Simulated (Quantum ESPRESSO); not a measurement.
# TiPd (Pm-3m) in Quantum ESPRESSO: equation of state

How stiff is TiPd in PBEsol, and what volume does it want? The cell is scaled to several volumes.

All numbers are computed with Quantum ESPRESSO 7.5; they aren't measurements. Logs are shortened: lines on timing, memory, paths and dates and some standing lists are left out, and cuts for length are marked.

### Step 1. The crystal as given

Symmetry: Pm-3m, No. 221, cubic system. The conventional cell has a = 3.180 Å, b = 3.180 Å, c = 3.180 Å, α = 90.00°, β = 90.00°, γ = 90.00°. Pd (site symmetry m-3m) is surrounded by 8 Ti at 2.75 Å. Ti (site symmetry m-3m) is surrounded by 8 Pd at 2.75 Å.

### Step 2. Single point, PBEsol, 15.11 Å³/atom

pw.in reads:

```
&CONTROL
  calculation = 'scf'
  prefix = 'pwscf'
  outdir = './tmp'
  pseudo_dir = './pseudo'
  tprnfor = .true.
  tstress = .true.
  disk_io = 'nowf'
/
&SYSTEM
  ibrav = 0
  nat = 2
  ntyp = 2
  ecutwfc = 45
  ecutrho = 360
  nbnd = 21
  occupations = 'smearing'
  smearing = 'fd'
  degauss = 0.00367493
/
&ELECTRONS
  conv_thr = 4d-10
  electron_maxstep = 120
  mixing_beta = 0.5
/
ATOMIC_SPECIES
Pd   106.4200 pd_pbesol_v1.4.uspp.F.UPF
Ti    47.8670 ti_pbesol_v1.4.uspp.F.UPF
CELL_PARAMETERS angstrom
   3.1150838257    0.0000000000    0.0000000000
   0.0000000000    3.1150838257    0.0000000000
   0.0000000000    0.0000000000    3.1150838257
ATOMIC_POSITIONS crystal
Pd     0.0000000000    0.0000000000    0.0000000000
Ti     0.5000000000    0.5000000000    0.5000000000
K_POINTS automatic
8 8 8 0 0 0
```

Potentials or basis: GBRV 1.5 PBEsol.

Started as:

```sh
$ OMP_NUM_THREADS=1 mpirun -n 2 pw.x -nk 2 -in pw.in > pw.out
```

pw.out:

```text
This program is part of the open-source Quantum ESPRESSO suite
     for quantum simulation of materials; please cite
         "P. Giannozzi et al., J. Phys.:Condens. Matter 21 395502 (2009);
         "P. Giannozzi et al., J. Phys.:Condens. Matter 29 465901 (2017);
         "P. Giannozzi et al., J. Chem. Phys. 152 154105 (2020);
     in publications or presentations arising from this work. More details at

     Message from routine setup:
     using ibrav=0 with symmetry is DISCOURAGED, use correct ibrav instead

     K-points division:     npool     =       2
     Subspace diagonalization in iterative solution of the eigenvalue problem:
     a serial algorithm will be used

     G-vector sticks info
     --------------------
     sticks:   dense  smooth     PW     G-vecs:    dense   smooth      PW
     Sum         989     497    161                23583     8289    1551

     Using Slab Decomposition

     bravais-lattice index     =            0
     lattice parameter (alat)  =       5.8867  a.u.
     unit-cell volume          =     203.9886 (a.u.)^3
     number of atoms/cell      =            2
     number of atomic types    =            2
     number of electrons       =        28.00
     number of Kohn-Sham states=           21
     kinetic-energy cutoff     =      45.0000  Ry
     charge density cutoff     =     360.0000  Ry
     scf convergence threshold =      4.0E-10
     mixing beta               =       0.5000
     number of iterations used =            8  plain     mixing
     Exchange-correlation= SLA  PW   PSX  PSC
                           (   1   4  10   8   0   0   0)

     celldm(1)=   5.886655  celldm(2)=   0.000000  celldm(3)=   0.000000
     celldm(4)=   0.000000  celldm(5)=   0.000000  celldm(6)=   0.000000

     crystal axes: (cart. coord. in units of alat)
               a(1) = (   1.000000   0.000000   0.000000 )
               a(2) = (   0.000000   1.000000   0.000000 )
               a(3) = (   0.000000   0.000000   1.000000 )

     reciprocal axes: (cart. coord. in units 2 pi/alat)
               b(1) = (  1.000000  0.000000  0.000000 )
               b(2) = (  0.000000  1.000000  0.000000 )
               b(3) = (  0.000000  0.000000  1.000000 )

     PseudoPot. # 1 for Pd read from file:
     pd_pbesol_v1.4.uspp.F.UPF
     Pseudo is Ultrasoft + core correction, Zval = 16.0
     Generated by new atomic code, or converted to UPF format
     Using radial grid of  887 points,  6 beta functions with:
                l(1) =   0
                l(2) =   0
                l(3) =   1
                l(4) =   1
                l(5) =   2
                l(6) =   2
     Q(r) pseudized with  8 coefficients,  rinner =    1.130   1.130   1.130
                                                       1.130   1.130

     PseudoPot. # 2 for Ti read from file:
     ti_pbesol_v1.4.uspp.F.UPF
     Pseudo is Ultrasoft + core correction, Zval = 12.0
     Generated by new atomic code, or converted to UPF format
     Using radial grid of  851 points,  6 beta functions with:
                l(1) =   0
                l(2) =   0
                l(3) =   1
                l(4) =   1
                l(5) =   2
                l(6) =   2
     Q(r) pseudized with  6 coefficients,  rinner =    1.000   1.000   1.000
                                                       1.000   1.000

     atomic species   valence    mass     pseudopotential
     Pd               16.00   106.42000     Pd( 1.00)
     Ti               12.00    47.86700     Ti( 1.00)

     48 Sym. Ops., with inversion, found

   Cartesian axes

     site n.     atom                  positions (alat units)
         1        Pd     tau(   1) = (   0.0000000   0.0000000   0.0000000  )
         2        Ti     tau(   2) = (   0.5000000   0.5000000   0.5000000  )

     number of k points=    35  Fermi-Dirac smearing, width (Ry)=  0.0037
                       cart. coord. in units 2pi/alat
        k(    1) = (   0.0000000   0.0000000   0.0000000), wk =   0.0039062
        k(    2) = (   0.0000000   0.0000000   0.1250000), wk =   0.0234375
        k(    3) = (   0.0000000   0.0000000   0.2500000), wk =   0.0234375
        k(    4) = (   0.0000000   0.0000000   0.3750000), wk =   0.0234375
        k(    5) = (   0.0000000   0.0000000  -0.5000000), wk =   0.0117188
        k(    6) = (   0.0000000   0.1250000   0.1250000), wk =   0.0468750
[... 27 lines left out ...]
        k(   34) = (   0.3750000  -0.5000000  -0.5000000), wk =   0.0234375
        k(   35) = (  -0.5000000  -0.5000000  -0.5000000), wk =   0.0039062

     Dense  grid:    23583 G-vectors     FFT dimensions: (  36,  36,  36)

     Smooth grid:     8289 G-vectors     FFT dimensions: (  25,  25,  25)

     Check: negative core charge=   -0.000008

     Initial potential from superposition of free atoms

     starting charge      26.5000, renormalised to      28.0000

     negative rho (up, down):  7.977E-02 0.000E+00
     Starting wfcs are   22 randomized atomic wfcs

     Self-consistent Calculation

     iteration #  1     ecut=    45.00 Ry     beta= 0.50
     Davidson diagonalization with overlap
     ethr =  1.00E-02,  avg # of iterations =  2.9

     negative rho (up, down):  7.355E-02 0.000E+00

     total energy              =    -303.24153921 Ry
     estimated scf accuracy    <      24.39528895 Ry

     iteration #  2     ecut=    45.00 Ry     beta= 0.50
     Davidson diagonalization with overlap
     ethr =  1.00E-02,  avg # of iterations =  3.2

     negative rho (up, down):  7.804E-02 0.000E+00

     total energy              =    -318.56223338 Ry
     estimated scf accuracy    <      24.90663375 Ry
[... 154 lines left out ...]
     iteration # 20     ecut=    45.00 Ry     beta= 0.50
     Davidson diagonalization with overlap
     ethr =  2.32E-12,  avg # of iterations =  1.0

     negative rho (up, down):  7.932E-02 0.000E+00

     total energy              =    -317.85665214 Ry
     estimated scf accuracy    <          4.5E-10 Ry

     iteration # 21     ecut=    45.00 Ry     beta= 0.50
     Davidson diagonalization with overlap
     ethr =  1.60E-12,  avg # of iterations =  1.0

     negative rho (up, down):  7.932E-02 0.000E+00

     End of self-consistent calculation

          k = 0.0000 0.0000 0.0000 (  1021 PWs)   bands (ev):

   -39.5757 -33.3647 -33.3647 -33.3647 -15.8280 -15.8280 -15.8280   9.9609
    12.0938  12.0938  14.4108  14.4108  14.4108  18.1073  18.1073  19.9411
    19.9411  19.9411  25.9340  25.9340  25.9340

          k = 0.0000 0.0000 0.1250 (  1021 PWs)   bands (ev):

   -39.5736 -33.3718 -33.3639 -33.3639 -15.8588 -15.8268 -15.8268  10.2574
    12.2056  12.2727  14.3603  14.3603  14.4674  17.9219  18.1707  19.5482
    19.5482  19.8485  24.7306  26.6896  26.6896

          k = 0.0000 0.0000 0.2500 (  1029 PWs)   bands (ev):

   -39.5685 -33.3889 -33.3619 -33.3619 -15.9326 -15.8236 -15.8236  11.0687
    12.5071  12.7499  14.2432  14.2432  14.6118  17.4433  18.2199  18.8021
    18.8021  19.6177  22.5752  28.5109  28.5109
[... 55 lines left out ...]
          k = 0.0000 0.3750 0.3750 (  1041 PWs)   bands (ev):

   -39.5454 -33.4091 -33.4069 -33.3558 -15.9790 -15.9715 -15.8047  12.1712
    12.4149  13.5277  13.7231  14.7005  15.7087  17.6628  18.2354  18.3099
    19.4309  19.9696  21.0670  25.6345  28.0506

          k = 0.0000 0.3750-0.5000 (  1042 PWs)   bands (ev):

   -39.5423 -33.4162 -33.4084 -33.3551 -16.0015 -15.9701 -15.8020  12.1138
    12.3125  13.4775  13.5417  15.0230  16.6574  17.2551  18.3795  18.5133
    19.7539  19.8972  20.4114  25.9656  26.8846

          k = 0.0000-0.5000-0.5000 (  1024 PWs)   bands (ev):

   -39.5390 -33.4167 -33.4167 -33.3544 -15.9956 -15.9956 -15.7990  11.9541
    12.2365  13.3846  13.3846  15.6027  16.8780  18.0970  18.0970  18.5688
    19.9934  19.9934  20.0745  25.3595  26.2230

          k = 0.1250 0.1250 0.1250 (  1033 PWs)   bands (ev):

   -39.5689 -33.3715 -33.3715 -33.3687 -15.8608 -15.8518 -15.8518  10.8125
    12.5144  12.5144  14.1852  14.1852  14.5422  18.0199  18.0199  18.7008
    19.5242  19.5242  25.7710  25.7710  26.3029

          k = 0.1250 0.1250 0.2500 (  1041 PWs)   bands (ev):

   -39.5631 -33.3887 -33.3694 -33.3685 -15.9261 -15.8504 -15.8487  11.5312
    12.7561  12.9714  14.0202  14.0500  14.4719  17.7468  18.1153  18.5008
    18.7707  19.5848  23.5128  27.3082  27.3432

          k = 0.1250 0.1250 0.3750 (  1046 PWs)   bands (ev):
[... 29 lines left out ...]
          k = 0.1250 0.3750 0.3750 (  1035 PWs)   bands (ev):

   -39.5426 -33.4081 -33.4063 -33.3640 -15.9765 -15.9706 -15.8325  12.3414
    12.6780  13.4516  13.5855  14.6851  15.5310  17.5648  17.9564  18.4831
    19.7278  19.9784  21.8910  25.5825  28.0776

          k = 0.1250 0.3750-0.5000 (  1040 PWs)   bands (ev):

   -39.5395 -33.4154 -33.4074 -33.3633 -15.9999 -15.9690 -15.8300  12.2472
    12.6112  13.3903  13.4609  14.9820  16.6164  16.9383  17.9170  18.5588
    19.8575  20.6796  21.0307  25.9218  26.8828

          k = 0.1250-0.5000-0.5000 (  1028 PWs)   bands (ev):

   -39.5364 -33.4157 -33.4157 -33.3625 -15.9948 -15.9948 -15.8274  12.1036
    12.5356  13.3206  13.3206  15.6100  16.8724  17.4435  17.4435  18.7365
    20.0842  20.9106  20.9106  25.2701  26.1706

          k = 0.2500 0.2500 0.2500 (  1030 PWs)   bands (ev):

   -39.5497 -33.3876 -33.3876 -33.3851 -15.9151 -15.9089 -15.9089  12.6346
    13.4251  13.4251  13.6715  13.6715  13.9383  18.0643  18.0643  18.8958
    18.8958  19.2686  25.2432  25.2432  26.2614

          k = 0.2500 0.2500 0.3750 (  1029 PWs)   bands (ev):

   -39.5429 -33.4061 -33.3857 -33.3853 -15.9771 -15.9062 -15.9026  12.7580
    13.3524  13.5185  13.6311  13.6556  14.8371  17.5879  17.8342  18.5867
    19.4275  20.1454  23.1310  26.8004  26.8825

          k = 0.2500 0.2500-0.5000 (  1042 PWs)   bands (ev):

   -39.5401 -33.4140 -33.3857 -33.3844 -16.0043 -15.9051 -15.8983  12.6829
    13.2977  13.4159  13.6768  13.7621  16.1370  16.5478  17.7113  18.5153
    19.6817  21.1953  21.6223  27.5479  28.3431

          k = 0.2500 0.3750 0.3750 (  1031 PWs)   bands (ev):

   -39.5358 -33.4057 -33.4049 -33.3837 -15.9706 -15.9685 -15.8993  12.6485
    13.2767  13.2928  13.5060  14.6369  15.1894  17.4241  17.4255  18.9880
    19.6247  21.0840  23.4068  25.4861  27.4627

          k = 0.2500 0.3750-0.5000 (  1040 PWs)   bands (ev):

   -39.5329 -33.4134 -33.4050 -33.3829 -15.9963 -15.9665 -15.8971  12.5494
    13.1976  13.2445  13.4830  14.8509  16.4129  16.4358  17.3571  19.0541
    19.8796  22.1534  22.2720  25.8707  26.9562

          k = 0.2500-0.5000-0.5000 (  1016 PWs)   bands (ev):

   -39.5299 -33.4132 -33.4132 -33.3820 -15.9930 -15.9930 -15.8954  12.4662
    13.1730  13.1730  13.3728  15.6276  16.5677  16.5677  16.7979  19.2104
    20.1078  22.5754  22.5754  25.0543  26.0773

          k = 0.3750 0.3750 0.3750 (  1034 PWs)   bands (ev):

   -39.5291 -33.4035 -33.4032 -33.4032 -15.9664 -15.9664 -15.9636  12.8071
    13.1131  13.1131  14.5707  14.5707  15.1313  17.0393  17.0393  19.6337
    19.6337  22.2784  25.1644  25.1644  25.6781

          k = 0.3750 0.3750-0.5000 (  1034 PWs)   bands (ev):

   -39.5263 -33.4115 -33.4028 -33.4022 -15.9927 -15.9655 -15.9621  12.7893
    13.0482  13.0981  14.5376  14.7769  16.0749  16.2200  16.9092  19.6459
    19.9637  23.5309  23.6020  25.7520  27.0163

          k = 0.3750-0.5000-0.5000 (  1040 PWs)   bands (ev):

   -39.5235 -33.4107 -33.4107 -33.4015 -15.9911 -15.9911 -15.9627  12.8294
    13.0344  13.0344  14.5497  15.6453  15.9755  15.9755  16.4799  19.8245
    20.1314  24.4691  24.4691  24.8479  26.1126

          k =-0.5000-0.5000-0.5000 (  1064 PWs)   bands (ev):

   -39.5209 -33.4096 -33.4096 -33.4096 -15.9904 -15.9904 -15.9904  12.9795
    12.9795  12.9795  15.6527  15.6527  15.7688  15.7688  15.7688  20.1413
    20.1413  24.7758  26.2745  26.2745  26.2745

     the Fermi energy is    17.6004 ev

!    total energy              =    -317.85665214 Ry
     estimated scf accuracy    <          3.9E-10 Ry
     smearing contrib. (-TS)   =      -0.00209384 Ry
     internal energy E=F+TS    =    -317.85455831 Ry

     The total energy is F=E-TS. E is the sum of the following terms:
     one-electron contribution =     -83.32810037 Ry
     hartree contribution      =      59.62546623 Ry
     xc contribution           =     -49.04458660 Ry
     ewald contribution        =    -245.10733757 Ry

     convergence has been achieved in  21 iterations

     negative rho (up, down):  7.932E-02 0.000E+00

     Forces acting on atoms (cartesian axes, Ry/au):

     atom    1 type  1   force =     0.00000000    0.00000000    0.00000000
     atom    2 type  2   force =     0.00000000    0.00000000    0.00000000

     Total force =     0.000000     Total SCF correction =     0.000000

     Computing stress (Cartesian axis) and pressure

     negative rho (up, down):  7.932E-02 0.000E+00
          total   stress  (Ry/bohr**3)                   (kbar)     P=       30.00
   0.00020391   0.00000000   0.00000000           30.00        0.00        0.00
   0.00000000   0.00020391   0.00000000            0.00       30.00        0.00
   0.00000000   0.00000000   0.00020391            0.00        0.00       30.00

=------------------------------------------------------------------------------=
   JOB DONE.
=------------------------------------------------------------------------------=
```

Wall time 11 s (2 MPI ranks of Arm Neoverse V2, shared host); peak memory 0.18 GiB.

Results:

* Free energy: -4324.6601 eV
* Pressure: 3.0 GPa
* Band gap on the k mesh: none (metal or under the smearing width)

### Step 3. Single point, PBEsol, 15.44 Å³/atom

pw.in: that of step 2 with these lines changed.

```diff
@@ -29,5 +29,5 @@
 CELL_PARAMETERS angstrom
-   3.1150838257    0.0000000000    0.0000000000
-   0.0000000000    3.1150838257    0.0000000000
-   0.0000000000    0.0000000000    3.1150838257
+   3.1370217585    0.0000000000    0.0000000000
+   0.0000000000    3.1370217585    0.0000000000
+   0.0000000000    0.0000000000    3.1370217585
 ATOMIC_POSITIONS crystal
```

Potentials or basis: GBRV 1.5 PBEsol.

Started as:

```sh
$ OMP_NUM_THREADS=1 mpirun -n 2 pw.x -nk 2 -in pw.in > pw.out
```

It took 13 s on 2 MPI ranks of Arm Neoverse V2, shared host; peak memory 0.18 GiB.

Results (log left out):

- Free energy: -4324.6653 eV
- Pressure: -0.7 GPa
- Band gap on the k mesh: none (metal or under the smearing width)

### Step 4. Single point, PBEsol, 15.76 Å³/atom

pw.in: that of step 3 with these lines changed.

```diff
@@ -29,5 +29,5 @@
 CELL_PARAMETERS angstrom
-   3.1370217585    0.0000000000    0.0000000000
-   0.0000000000    3.1370217585    0.0000000000
-   0.0000000000    0.0000000000    3.1370217585
+   3.1586570750    0.0000000000    0.0000000000
+   0.0000000000    3.1586570750    0.0000000000
+   0.0000000000    0.0000000000    3.1586570750
 ATOMIC_POSITIONS crystal
```

Started as:

```sh
$ OMP_NUM_THREADS=1 mpirun -n 2 pw.x -nk 2 -in pw.in > pw.out
```

Run time: 12 s. Hardware: 2 MPI ranks of Arm Neoverse V2, shared host; peak memory 0.18 GiB.

It converged, with:

* Free energy: -4324.6564 eV
* Pressure: -4.0 GPa
* Band gap on the k mesh: none (metal or under the smearing width)

(Part 1 of 2 ends here.)
